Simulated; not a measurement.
## Gradients around a point defect in MgF2 with an F vacancy

Defect: an F vacancy, cell charge +1, 35 atoms; a supercell of MgF2 (rutile type, P4_2/mnm) built from an entry of the Crystallography Open Database (COD), with the ions relaxed around the defect (PBE).

Space group Pmm2 (No. 25); a = 6.5407, b = 9.1560, c = 6.5407 Å.

| site | Wyckoff | site symmetry | x | y | z |
| --- | --- | --- | --- | --- | --- |
| Mg1 | 1a | mm2 | 0.0000 | 0.0000 | 0.9544 |
| Mg2 | 2g | m.. | 0.0000 | 0.3350 | 0.0103 |
| Mg4 | 1c | mm2 | 0.5000 | 0.0000 | 0.4974 |
| Mg5 | 2h | m.. | 0.5000 | 0.3338 | 0.4971 |
| Mg7 | 2g | m.. | 0.0000 | 0.1849 | 0.5147 |
| Mg8 | 1b | mm2 | 0.0000 | 0.5000 | 0.5064 |
| Mg10 | 2h | m.. | 0.5000 | 0.1661 | 0.0008 |
| Mg11 | 1d | mm2 | 0.5000 | 0.5000 | 0.9981 |
| F13 | 2g | m.. | 0.0000 | 0.3341 | 0.3092 |
| F15 | 1c | mm2 | 0.5000 | 0.0000 | 0.7999 |
| F16 | 2h | m.. | 0.5000 | 0.3295 | 0.8004 |
| F18 | 4i | 1 | 0.2967 | 0.1640 | 0.4912 |
| F19 | 2f | .m. | 0.3017 | 0.5000 | 0.5017 |
| F21 | 4i | 1 | 0.8083 | 0.1595 | 0.0064 |
| F22 | 2f | .m. | 0.8020 | 0.5000 | 0.0076 |
| F24 | 1a | mm2 | 0.0000 | 0.0000 | 0.6585 |
| F25 | 2g | m.. | 0.0000 | 0.3381 | 0.7104 |
| F27 | 1c | mm2 | 0.5000 | 0.0000 | 0.1965 |
| F28 | 2h | m.. | 0.5000 | 0.3319 | 0.1956 |

One atom of each set is listed; the run and its k-mesh use a cell of 35 atoms with edges of 6.54, 6.54, 9.16 Å.

The vacancy sits at fractional position (0.0000, 0.0000, 0.3030).

Method: Kohn–Sham DFT, PBE, plane waves and PAW, scalar-relativistic, 420 eV cutoff, Γ-centred 3×3×2 k-points, Fermi–Dirac smearing 0.01 eV, cell charge +1.

V_zz is the principal component of the electric field gradient with the largest magnitude, η = (V_xx − V_yy)/V_zz and C_Q = eQV_zz/h.

Moments used: Q(25Mg) = 199.4 mb. A dash for C_Q marks nuclei without such a moment.

The last gradient column comes from a run on the pure host: its own cell of 6 atoms at the same lattice, PBE, 7×7×11 k-points, ions relaxed with PBE. Small differences can come from the two k-meshes. Its pressure is 5 GPa.

Task: List the sites by distance from the defect with their parameters.

Result: The run is not spin-polarised.

```csv
site,atoms alike,distance (Å),to the next image (Å),V_zz (10²¹ V/m²),η,C_Q (MHz),V_zz (η) in the pure host
Mg7,2,2.19,5.43,2.15,0.06,10.3,0.73 (0.24)
Mg1,1,2.28,4.26,2.11,0.54,10.2,0.73 (0.24)
F24,1,2.33,4.22,-6.42,0.26,–,-4.90 (0.34)
F21,4,2.73,4.99,-3.87,0.46,–,-4.90 (0.34)
F18,4,2.75,4.99,-5.15,0.58,–,-4.90 (0.34)
F13,2,3.06,6.10,-5.35,0.38,–,-4.90 (0.34)
F16,2,5.51,5.51,-4.77,0.36,–,-4.90 (0.34)
Mg11,1,5.97,5.97,0.90,0.33,4.36,0.73 (0.24)
```

The nearest sites are listed, then the nearest (where missing) and the farthest of each element: 8 of 19 sites, with |V_zz| up to 5.18 on the others.

Against the pure host, among the host's own atoms, the gradient tensor moves most on Mg1 at 2.28 Å, by 2.39 along its most changed direction (V_zz from 0.73 to 2.11, now along another axis); on Mg11, the farthest listed (5.97 Å), it moves by 0.32. On Mg1 the largest value lies along another axis than in the host, so the two V_zz can't be compared directly.

The defect repeats with the cell of 35 atoms, so it feels its images. F16 and Mg11 lie about as near to a second image as to the first, so V_zz and η there (zeros too) aren't those beside a lone defect. A uniform background compensates the cell's charge. The cell keeps the host's lattice, and with the defect in it the PBE pressure is 6 GPa (in a charged cell this depends on the convention for the mean potential).

Time and hardware: of two timed runs behind this (inputs of 6 to 35 atoms), the shorter took 9.2 s of wall time and the longer 4.4 min, on one thread of Arm Neoverse V2. Launch command: `dft run input.yaml --threads 1 --pin off --max-ram 3072MiB --backend cpu --events-out ev --progress --plain --runs-dir out`. The machines were shared, and the program was a development build.
